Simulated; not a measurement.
Density of states of SrNi2As2 (I4/mmm, a = 4.147 Å, b = 4.147 Å, c = 10.687 Å, α = 90.00°, β = 90.00°, γ = 90.00°), in states per eV and primitive cell, averaged over bins of 0.4 eV. Theory: DFT PBE, scalar-relativistic, plane waves, PAW.

Cutoff 420 eV; k points 12×12×12 on the computed 5-atom cell (Γ-centred); Gaussian smearing, width 0.10 eV; no spin polarisation.

The cell is relaxed at this level. The states (both spins) are summed by tetrahedra on a 18×18×18 mesh at the self-consistent density. Energies are bin centres; the table starts no lower than −8 eV and ends at 6 eV, or lower where the solved bands end.

It is a metal at this level.

```csv
E − E_F (eV),total,Ni 3d,As 4p,Ni 4s,Sr 5s
-5.55,2.74,0.31,1.70,0.51,0.10
-5.15,3.26,0.43,2.08,0.45,0.12
-4.75,2.01,0.36,1.22,0.23,0.08
-4.35,1.63,0.35,0.99,0.13,0.06
-3.95,4.21,1.11,2.73,0.12,0.09
-3.55,7.19,3.23,3.69,0.06,0.05
-3.15,4.99,2.11,2.65,0.01,0.01
-2.75,4.26,3.01,0.94,0.00,0.06
-2.35,4.44,4.02,0.16,0.00,0.06
-1.95,8.79,8.22,0.15,0.05,0.04
-1.55,12.13,11.35,0.33,0.06,0.01
-1.15,3.81,2.93,0.52,0.03,0.02
-0.75,4.67,3.58,0.73,0.11,0.02
-0.35,4.51,2.80,1.17,0.11,0.04
0.05,3.12,1.49,1.16,0.04,0.03
0.45,2.48,0.93,1.10,0.04,0.02
0.85,2.19,0.67,1.05,0.07,0.02
1.25,1.60,0.43,0.79,0.07,0.01
1.65,1.37,0.35,0.68,0.07,0.01
2.05,0.94,0.18,0.35,0.08,0.03
2.45,1.13,0.17,0.29,0.12,0.07
2.85,1.89,0.15,0.21,0.33,0.13
3.25,2.89,0.15,0.27,0.55,0.21
3.65,3.70,0.17,0.30,0.45,0.41
4.05,4.09,0.17,0.38,0.33,0.53
4.45,3.73,0.12,0.31,0.25,0.33
4.85,3.63,0.10,0.28,0.25,0.20
5.25,4.07,0.09,0.30,0.28,0.29
```

The columns after the total are the main Löwdin projections on the occupied valence shells of the potentials; 2 others are left out. The rest of the total lies in those, in shells that are empty in the free atom, which aren't projected, and between the atoms.

Spin polarisation was left out, and a magnetic state may lie lower.

A ferromagnetic start lost its moments in a first run, so spin was left out; other magnetic orders weren't tried.

Whether SrNi2As2 exists in this form wasn't checked.

Cost: 1 run of about 3.8 core-minutes, on Arm Neoverse V1 (shared hosts).